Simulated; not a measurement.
ZrPbO3: relaxation of cell and atoms with revPBE

The system is ZrPbO3.

```
Pb Zr O
1.0
     4.20893    0.00000    0.00000
     0.00000    4.20893    0.00000
     0.00000    0.00000    4.20893
Pb Zr O
1 1 3
Direct
  0.50000 0.50000 0.50000
  0.00000 0.00000 0.00000
  0.00000 0.50000 0.00000
  0.00000 0.00000 0.50000
  0.50000 0.00000 0.00000
```

The cell is a database's computed one.

* Program: an electronic-structure code
* Task: relaxation of cell and atoms
* Functional: revPBE
* Potentials or basis: built-in PAW
* Cutoff: 420 eV (not typed: the program's choice for these potentials)
* k mesh: 6 × 6 × 6
* Occupations: fermi-dirac, width 0.05 eV
* Spin: no spin polarisation

| Property | Result |
| --- | --- |
| Energy gained by relaxing | 0.0 meV/atom |
| Ionic steps | 2 |
| Pressure after relaxing | 0.0 GPa |
| Band gap on the k mesh | 2.35 eV, indirect (least direct gap 2.49 eV) |

Final structure:
```yaml
crystal:
  lattice:
    - [4.20893, 0.00000, 0.00000]
    - [0.00000, 4.20893, 0.00000]
    - [0.00000, 0.00000, 4.20893]
  atoms:
    - { symbol: Pb, position: [0.50000, 0.50000, 0.50000] }
    - { symbol: Zr, position: [0.00000, 0.00000, 0.00000] }
    - { symbol: O, position: [0.00000, 0.50000, 0.00000] }
    - { symbol: O, position: [0.00000, 0.00000, 0.50000] }
    - { symbol: O, position: [0.50000, 0.00000, 0.00000] }
```

Levels at points of the mesh, in eV from the valence-band top:
| k point | band 20 | band 21 | band 22 | band 23 | band 24 | band 25 |
| --- | --- | --- | --- | --- | --- | --- |
| (0.00, 0.00, 0.00) | -0.46 | -0.46 | -0.46 | 3.65 | 3.65 | 3.65 |
| (0.00, 0.00, -0.50) | -0.49 | -0.49 | -0.14 | 2.35 | 3.69 | 4.92 |
| (0.00, -0.50, -0.50) | -1.65 | -0.87 | 0.00 | 4.25 | 4.30 | 4.30 |
| (-0.50, -0.50, -0.50) | -0.02 | -0.02 | -0.02 | 5.48 | 5.48 | 5.48 |

It took 3.1 s on 2 threads of AMD EPYC 7R13 Processor (Zen 3), on a shared host, peak memory 0.45 GiB.

Caveat: the plane-wave basis is chosen anew once the cell has moved, so the energies of steps on either side of that aren't comparable; the pressure holds a Pulay correction of +0.5 GPa for the finite cutoff; spin-orbit coupling is left out, which as a rule narrows the gap of such compounds by several tenths of an eV; the PAW data sets come from PBE, with cores solved anew for the run's functional, which leaves a small shift of forces and pressure. A k mesh can miss the band edges.
